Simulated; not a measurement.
# VS under changes of volume

One of the cells (13.827 Å³/atom); the others are scaled copies at fixed shape and fractional positions:

```
V S
1.0
     5.81471    0.00000    0.00000
     0.00000    3.28778    0.00000
     0.00000    0.00000    5.78590
V S
4 4
Direct
  0.99000 0.75000 0.19000
  0.51000 0.25000 0.69000
  0.49000 0.75000 0.31000
  0.01000 0.25000 0.81000
  0.78000 0.75000 0.58000
  0.72000 0.25000 0.08000
  0.28000 0.75000 0.92000
  0.22000 0.25000 0.42000
```

| Item | Value |
| --- | --- |
| Program | unnamed code |
| Functional | PBE |
| Potentials or basis | built-in PAW |
| Cutoff | 420 eV (not typed: the program's choice for these potentials) |
| k mesh | 5 × 8 × 5 |
| Occupations | fermi-dirac, width 0.05 eV |
| Spin | collinear spin, ferromagnetic start |
| Starting moments | [2.0, 2.0, 2.0, 2.0, 0.0, 0.0, 0.0, 0.0] μB |

| volume (Å³/atom) | energy over the lowest point (meV/atom) | pressure (GPa) | largest force (eV/Å) |
| --- | --- | --- | --- |
| 13.262 | 6.89 | 5.7 | 0.588 |
| 13.544 | 0.34 | 2.0 | 0.473 |
| 13.827 | 0.00 | -1.4 | 0.374 |
| 14.109 | ? | ? | ? |
| 14.391 | 15.37 | -7.0 | 0.247 |

Task: What does the run at 14.109 Å³/atom give?

Result: Energy over the lowest point 5.21 meV/atom; pressure -4.3 GPa; largest force 0.296 eV/Å.

Worked out: A Birch-Murnaghan fit of order 2 (a polynomial in V^(-2/3)) to the other rows has its minimum at 13.70 Å³/atom with B0 = V·E''(V) = 160 GPa at fixed shape and positions, which overstates the stiffness. It gives 5.18 meV/atom at 14.109 Å³/atom, against the run's 5.21, and -dE/dV = -4.4 GPa, against -4.3.

Energies are extrapolated to zero smearing.

Caveats: the starting moments weren't kept.

Timing: 5 timed runs behind this (PBE single point; inputs of 8 atoms) needed 13 to 18 s of wall time each (median 14 s), on 4 threads of Arm Neoverse V1. Launch command: `dft run input.yaml --threads 4 --pin off --max-ram 11264MiB --backend cpu --events-out ev --progress --plain --runs-dir out`. The hosts were shared, so the times are rough. The program was a development build.
